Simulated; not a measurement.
## TlCl: convergence with ecutrho ratio

Input of the first run (ecutrho ratio 4); the others differ in this setting and in those tied to it:

The input input.yaml:

```yaml
crystal:
  lattice:
    - [3.834, 0.0, 0.0]
    - [0.0, 3.834, 0.0]
    - [0.0, 0.0, 3.834]
  atoms:
    - { symbol: Tl, position: [0.0, 0.0, 0.0] }
    - { symbol: Cl, position: [0.5, 0.5, 0.5] }
hamiltonian:
  xc: pbe
  pseudopotentials: { kind: paw }
kpoints:
  mp_grid: { grid: [6, 6, 6] }
scf:
  occupations: { method: fermi_dirac, width: 0.1 }
output:
  forces: true
  stress: true
  eigenvalues: true
basis:
  ecutrho_ratio: 4
```

Potentials or basis: built-in PAW.

Run with:

```bash
$ dft run input.yaml --threads 2 --pin off --max-ram 5632MiB --backend cpu --events-out ev --progress --plain --runs-dir out
```

Hardware: 2 threads of Intel(R) Xeon(R) Processor @ 2.50GHz (Skylake/Cascade Lake), with other jobs on the host.

```
ecutrho ratio  energy less the tightest run, at zero smearing (meV/atom)  SCF cycles  CPU time (s)  peak memory (GiB)
            4                                                       0.00          10           2.6               0.31
            5                                                       0.00          10           2.8               0.32
            6                                                       0.00          10           2.8               0.33
            8                                                       0.00          10           3.3               0.35
           10                                                       0.00          10           3.6               0.38
           12                                                       0.00          10             4               0.39
```

Against the tightest run, the energy stays within 1 meV/atom from 4 on. The tightest run that finished is the yardstick and may itself not be fully converged.

Caveat, for the tightest run too: spin-orbit coupling is left out, which as a rule narrows the gap of such compounds by several tenths of an eV.
